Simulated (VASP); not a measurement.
Here is a VASP 6.6.1 calculation.

INCAR

```
SYSTEM = Hf2Si
  ALGO = Fast
  EDIFF = 1E-6
  ENCUT = 520
  GGA = PE
  ISIF = 2
  ISMEAR = 0
  LASPH = .TRUE.
  LCHARG = .FALSE.
  LREAL = .FALSE.
  LWAVE = .FALSE.
  NBANDS = 33
  NELM = 100
  PREC = Accurate
  SIGMA = 0.1
```

File KPOINTS:

```
k-points
0
G
  10 10 10
  0 0 0
```

POSCAR

```
Hf2Si
1.0
   -3.2918787595      3.2918787595      2.5965750962
    3.2918787595     -3.2918787595      2.5965750962
    3.2918787595      3.2918787595     -2.5965750962
Hf Si
4 2
Direct
    0.8431026420      0.6568973580      0.5000000000
    0.3431026420      0.8431026420      0.1862052839
    0.1568973580      0.3431026420      0.5000000000
    0.6568973580      0.1568973580      0.8137947161
    0.7500000000      0.7500000000      0.0000000000
    0.2500000000      0.2500000000      0.0000000000
```

Potentials or basis: VASP PAW PBE potentials, release 64 (Hf_pv, Si).

Command:

```sh
$ cat potpaw_PBE.64/Hf_pv/POTCAR potpaw_PBE.64/Si/POTCAR > POTCAR
$ mpirun -np 1 vasp_std > vasp.out
```

Task: What does it give for the pressure?

Result: -0.3 GPa.

Task: Estimate the largest force.

Result: 0.005 eV/Å.

Task: What does it give for the band gap on the k mesh?

Result: None (metal or under the smearing width).

Forces on the atoms (eV/Å):
```
Hf  -0.004  0.004  0.000
Hf   0.004  0.004  0.000
Hf   0.004 -0.004  0.000
Hf  -0.004 -0.004  0.000
Si   0.000  0.000  0.000
Si   0.000  0.000  0.000
```

Spin-orbit coupling is left out, which matters for the levels of Hf.

The PBE single point behind this (6 atoms in its input) took 3.6 min of wall time on one MPI rank of Intel Xeon Platinum 8559C (Emerald Rapids). The host was shared, so the time is rough.
